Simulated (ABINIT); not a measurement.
**CoO in ABINIT: the effect of Hubbard term**

CoO:

```
Co O
1.0
     0.00000    2.13150    2.13150
     2.13150    0.00000    2.13150
     2.13150    2.13150    0.00000
Co O
1 1
Direct
  0.00000 0.00000 0.00000
  0.50000 0.50000 0.50000
```

Alike in all runs:

```yaml
Program: ABINIT 10.8.3 (patched build)
Task: projected density of states
Functional: LDA
Potentials_or_basis: JTH PAW PBE v2.0
Cutoff: 707 eV
k_mesh: 9 × 9 × 9
Occupations: fermi-dirac, width 0.05 eV
Spin: collinear spin, ferromagnetic start
Starting_moments: "[2.0, 0.0] μB"
Double_counting_usepawu: 1
k_mesh_for_the_DOS: 13 × 13 × 13
Fine-grid_cutoff: 1306.15 eV
```

```tsv
Hubbard term	pressure (GPa)
Co d U = 0 eV	-19.3
Co d U = 2 eV	-16.8
Co d U = 4 eV	-15.9
Co d U = 6 eV	?
```

Question: What does the run with Hubbard term Co d U = 6 eV give?

Answer: Pressure -14.8 GPa.

Worked out: A straight line through the other rows of the pressure, of slope 0.85 GPa per eV, extrapolates to -13.9 GPa, against the run's -14.8.

Caveats: the PAW data sets were made with another functional, which shifts forces and pressure a little; a cell with one magnetic atom can't hold antiferromagnetic order, which such compounds often take.

Runs at the PBE level aren't shown here.

Cost: 4 timed runs behind this (inputs of 2 atoms) needed 3.7 to 3.9 min of wall time each, on one thread of Arm Neoverse V1. Launch command: `abinit run.abi > log 2>&1`. The hosts were shared with other jobs.
